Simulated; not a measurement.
The geometry is COD entry 2310656, unchecked; take it as a test cell.

A run on HgO: DFT, LDA, all-electron LAPW, scalar-relativistic. The input:

```yaml
crystal:
  lattice:
    - [-1.6555, 2.763, 1.763]
    - [1.6555, -2.763, 1.763]
    - [1.6555, 2.763, -1.763]
  atoms:
    - { symbol: Hg, position: [0.0, 0.0, 0.0] }
    - { symbol: O, position: [0.67, 0.17, 0.5] }
kpoints:
  mp_grid: { grid: [9, 9, 9] }
scf:
  occupations: { method: fermi_dirac, width: 0.02 }
hamiltonian:
  xc: lda
  pseudopotentials: { kind: all_electron, lapw: { basis_error: 0.001 } }
output:
  forces: true
neb:
  images: 5
  f_tol: 0.05
  max_iterations: 40
  relax_end_points: true
  final_atoms:
    - { symbol: Hg, position: [0.17, 0.17, 0.0] }
    - { symbol: O, position: [0.5, 0.0, 0.5] }
```

The end of the log:

```
SCF 49 converged in 2 iterations: F = -535572.904475 eV  dr2 = 3.88e-8
Step failed. What follows is not a result of the run: it is the report of the last solve that finished, which converged after 2 SCF iterations.
Free energy (F): -535572.904475 eV
Harris-Foulkes:  -535572.904475 eV  (|F-HF|=1.15e-8)
Internal energy: -535572.903625 eV  (E = F + TS)
E sigma→0 (E₀):  -535572.904050 eV
Entropy (-TS):   -0.000850 eV (-0.425 meV/atom)
Fermi energy:    12.782255 eV
--- Per-component energies (eV) ---
  E_band       = -9082.424479
  E_kinetic    = 612241.683586
  E_xc         = -10059.383638
  E_electrostatic = -1137755.203573  (all electrons and nuclei)
  E_smearing   = -0.000850  (= −TS)
  E_closure    = 0.000000  (closes the sum)
  E_atoms      = -535566.000053  (free atoms, spherical and without spin; not in F)
  Σ components = -535572.904475   (vs F -535572.904475, Δ=0.00e0)
  Basis errors (estimates in eV, not in F): energy 4.5e-4 per atom: plane waves 4.4e-4 (2.7e-4 summed), levels above the bands 0.0e0, relativity 2.3e-8, radial functions 8.8e-6, core shells 3.3e-7; eigenvalues (radial functions only) 1.7e-5; not estimated: angular momenta, meshes, grids; target (lapw.basis_error) 1.0e-3; muffin-tin radii O 0.855 Å, Hg 1.108 Å
--- Forces (eV/Å), atoms counted from 1 ---
  atom   1  Hg     0.00000046     0.00228734     0.00000221
  atom   2  O     -0.00000042    -0.00229278    -0.00008050
  max |Σ_I F_I| component: 7.83e-5 eV/Å
End of that report.
Error: Image 6 of the NEB, an end point, was to be relaxed (`neb.relax_end_points`), and it is not shown to lie in another minimum than the other end point. Relax both end points, each by itself: where they come to one geometry there is no path between them; else run the band between what they come to
```

Task: Can this result be used?

Result: The program failed during the run.

Timing: the run behind this (2 atoms in its input) lasted 35 min of wall time on 4 threads of AMD EPYC 7R43 (Zen 3), with a peak memory of 1.9 GiB. Command: `dft run input.yaml --threads 4 --pin off --max-ram 4096MiB --backend cpu --events-out ev --progress --plain --runs-dir out`. The host was shared, and the program was a development build.
